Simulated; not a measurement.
# TiMo3: what symmetry allows forces and stress to be

```
Ti Mo
1.0
    -1.61614    2.26136    4.70818
     1.61614   -2.26136    4.70818
     1.61614    2.26136   -4.70818
Ti Mo
1 3
Direct
  0.50000 0.98965 0.48965
  0.75060 0.74309 0.99249
  0.24940 0.24189 0.99249
  0.00000 0.52537 0.52537
```

Computed with DFT PBE, scalar-relativistic, plane waves, PAW.

Plane waves to 420 eV, a k mesh through Γ of 16×16×16 on the computed 4-atom cell and Gaussian smearing (0.10 eV); no spin polarisation.

This distorted cell has space group Imm2, with 4 operations.

Question: Without a calculation: in which directions can each atom feel a force?

Answer: A force must be left unchanged by every operation that keeps its atom in place, so it lies in the space that those operations leave fixed. Atoms that the group maps onto each other feel forces of one size.
| atom | site symmetry | operations at the site | equivalent to atom | allowed force (Cartesian) |
| --- | --- | --- | --- | --- |
| Ti1 | mm2 | 4 | 1 | along (1.00, 0.00, 0.00) |
| Mo2 | m.. | 2 | 2 | in the plane normal to (0.00, 1.00, 0.00) |
| Mo3 | m.. | 2 | 2 | in the plane normal to (0.00, 1.00, 0.00) |
| Mo4 | mm2 | 4 | 4 | along (1.00, 0.00, 0.00) |

That leaves 4 independent force components of 12, tied by 1 condition that the forces sum to zero, so 3 remain. A relaxation in this cell that keeps the symmetry moves the atoms in these directions alone.

Question: And the stress tensor?

Answer: It must be invariant under the point group, which leaves 3 independent components: yz, xz, xy vanish.

Question: Do the computed values obey this?

Answer: Yes. Forces (eV/Å):
```
Ti1  0.431  0.000  0.000
Mo2  0.164  0.000  0.886
Mo3  0.164  0.000 -0.886
Mo4 -0.759  0.000  0.000
```

Stress (GPa, compression positive, xx yy zz yz xz xy): -14.45 -15.13 -18.25 0.00 0.00 0.00. The program imposes the same operations on density, forces and stress, so this confirms the analysis and is no independent test of the calculation.

The PBE single point behind this (4 atoms in its input) took 53 s of wall time on one thread (processor not recorded). The program was a development build.
